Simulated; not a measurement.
# Quadrupolar parameters in Ca5P8

The cell is a computed structure from the Materials Project (it need not be an observed phase).

```cif
data_Ca5P8
_symmetry_space_group_name_H-M 'C2/m'
_symmetry_Int_Tables_number 12
_cell_length_a 6.9146
_cell_length_b 11.9011
_cell_length_c 7.4959
_cell_angle_alpha 90.000
_cell_angle_beta 108.147
_cell_angle_gamma 90.000
loop_
_atom_site_label
_atom_site_type_symbol
_atom_site_symmetry_multiplicity
_atom_site_Wyckoff_symbol
_atom_site_fract_x
_atom_site_fract_y
_atom_site_fract_z
Ca1 Ca 2 d 0.5000 0.0000 0.5000
Ca2 Ca 4 h 0.5000 0.6754 0.5000
Ca4 Ca 4 g 0.5000 0.1654 0.0000
P6 P 4 i 0.2207 0.0000 0.7579
P8 P 8 j 0.7692 0.1520 0.7603
P12 P 4 i 0.9478 0.0000 0.8370
```

One atom of each set is listed; the run and its k-mesh use a cell of 13 atoms with edges of 6.88, 6.88, 7.50 Å.

Computed with an electronic-structure code: DFT, r2SCAN, plane waves and PAW, scalar-relativistic, 500 eV cutoff, Γ-centred 6×6×5 k-points, Fermi–Dirac smearing 0.05 eV.

C_Q = eQV_zz/h, which is 24.18 MHz for Q = 1 b and V_zz = 10²¹ V/m²; η = (V_xx − V_yy)/V_zz. ν_Q = 3|C_Q|/[2I(2I − 1)].

⁴³Ca: I = 7/2, Q = -40.80 mb. Nuclear quadrupole moments: year-2017 set (Pyykkö).

Question: Which values are expected at the nuclei?

Answer: 

| site | atoms | first shell | C_Q (MHz) | η | ν_Q (MHz) |
| --- | --- | --- | --- | --- | --- |
| Ca1 | 1 | 8 P at 2.88–3.33 Å | -4.25 | 0.08 | 0.304 |
| Ca2 | 2 | 8 P at 2.89–3.38 Å | 2.12 | 0.01 | 0.152 |
| Ca4 | 2 | 6 P at 2.95–2.97 Å | -0.178 | 0.02 | 0.013 |

P has no stable isotope with a ground-state quadrupole moment in the table, so these sites are left out.

Time and hardware: the run behind this (13 atoms in its input) took 3.3 min of wall time on one thread of Arm Neoverse V1. The command was `dft run input.yaml --threads 1 --pin off --max-ram 2560MiB --backend cpu --events-out ev --progress --plain --runs-dir out`. The host was shared with other jobs. The program was a development build.
